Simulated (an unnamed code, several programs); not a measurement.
A 9-atom cell of Rb₂GeF₆ started from a crystallographic database, relaxed with r2SCAN in the unnamed code (plane waves, PAW): the symmetry is P-3m1 (No. 164, trigonal); conventional cell a = 5.826 Å, c = 4.773 Å, 15.59 Å³ an atom. Rb is surrounded by 12 F at 2.95–3.09 Å; Ge is surrounded by 6 F at 1.81 Å; F is surrounded by 1 Ge at 1.81 Å and 4 Rb at 2.95–3.09 Å. The cell was then scaled with its shape and fractional coordinates held, which makes it stiffer than a relaxed compression. Calculated for a static, non-magnetic cell.

| V (Å³/atom) | E (meV/atom) |
| --- | --- |
| 14.656 | 16.12 |
| 15.591 | 0.00 |
| 16.059 | 3.21 |
| 16.527 | 12.41 |

**Question.** Pass a cubic E = c₀ + c₁u + c₂u² + c₃u³, with u = V − 15.708 Å³, through these points.

**Answer.** c₀ = 0.18, c₁ = +3.377, c₂ = 15.646, c₃ = -1.8722 (meV and Å³).

**Question.** Where is the minimum, and what bulk modulus follows?

**Answer.** dE/du = 0 at u = -0.106, so V₀ = 15.60 Å³. B = V₀ d²E/dV² = 15.60 × (2c₂ + 6c₃u) = 15.60 × 32.481 = 507 meV/Å³, and 1 meV/Å³ is 0.16022 GPa: 81 GPa. A third-order Birch-Murnaghan fit to all five points gives 15.60 Å³ and 80 GPa.

**Question.** Predict the energy and the pressure at the withheld volume, 15.124 Å³.

**Answer.** With u = -0.584: E ≈ 3.92 meV and P = −dE/dV ≈ +2.69 GPa. The run gives 3.87 meV and, from its stress, +2.68 GPa.

Time and hardware: 5 of the runs behind this (r2SCAN single point; inputs of 9 atoms) took 10 to 12 s of wall time each (median 11 s), on 2 threads of Arm Neoverse V1. Launch command: `dft run input.yaml --threads 2 --pin off --max-ram 3686MiB --backend cpu --events-out ev --progress --plain --runs-dir out`. The hosts were shared with other jobs. The unnamed code was a development build.
